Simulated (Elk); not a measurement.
Set up this calculation in Elk 11.2.3 (patched build), as an ASE script.

| Property | Result |
| --- | --- |
| Task | equation of state |
| Functional | PBE |
| Dispersion | D3 |
| Potentials or basis | APW+lo converged |
| rgkmax | 10 |
| k mesh | 9 × 9 × 9 |
| Occupations | fermi-dirac, width 0.05 eV |
| Spin | no spin polarisation |
| Muffin-tin radii | As 2.22 bohr |
| gmaxvr | 20 |
| lmaxapw | 10 |
| lmaxo | 10 |
| nrmtscf | 1.5 |
| nxlo | 2 |
| lorbcnd | yes |
| nempty | 8 |
| epspot | 1e-06 |
| epsengy | 1e-05 |
| maxscl | 120 |
| tforce | yes |

The system is As.

```xyz
2
Lattice="1.8808 1.0859 3.5141 -1.8808 1.0859 3.5141 0.0000 -2.1718 3.5141" Properties=species:S:1:pos:R:3 pbc="T T T"
As    0.0000    0.0000    2.3825
As    0.0000    0.0000    8.1597
```

The input as run:

run.py

```python
from ase.io import read
from dftd3.ase import DFTD3
from dftd4.ase import DFTD4
from ase.calculators.elk import ELK, ElkProfile

atoms = read("As.xyz", format="extxyz")
params = {
    'tasks': [[0]],
    'xctype': 20,
    'ngridk': [9, 9, 9],
    'rgkmax': 10.0,
    'gmaxvr': 20.0,
    'lmaxapw': 10,
    'lmaxo': 10,
    'nrmtscf': 1.5,
    'nxlo': 2,
    'lorbcnd': True,
    'nempty': 8,
    'epspot': 1e-06,
    'epsengy': 1e-05,
    'maxscl': 120,
    'stype': 3,
    'swidth': 0.001837466,
    'tforce': True,
}
atoms.calc = ELK(profile=ElkProfile(command="elk", sppath="./"), directory=".", **params)
print("forces (eV/A)")
print(atoms.get_forces().round(5))
print("energy (eV)", atoms.get_potential_energy())
for name, calc in [('D3', DFTD3(method='pbe', damping='d3zero')), ('D3(BJ)', DFTD3(method='pbe', damping='d3bj')), ('D4', DFTD4(method='pbe'))]:
    copy = atoms.copy()
    copy.calc = calc
    print("dispersion", name, "energy (eV)", copy.get_potential_energy())
print("Fermi level (eV)", atoms.calc.get_fermi_level())
```

Potentials or basis: APW+lo converged.

The run is started by

```sh
$ OMP_NUM_THREADS=2 python run.py
```

It gave:

```json
{
 "Equilibrium volume": "22.18 Å³/atom",
 "Bulk modulus at fixed shape and positions": "72 GPa",
 "Pressure derivative of the bulk modulus": "4.1"
}
```

Caveat: the cell was scaled at fixed shape and fractional positions, which overstates the stiffness of a crystal with free parameters, most of all of layers and chains.

It took 22 min on 2 threads of Arm Neoverse V1, on a shared host.
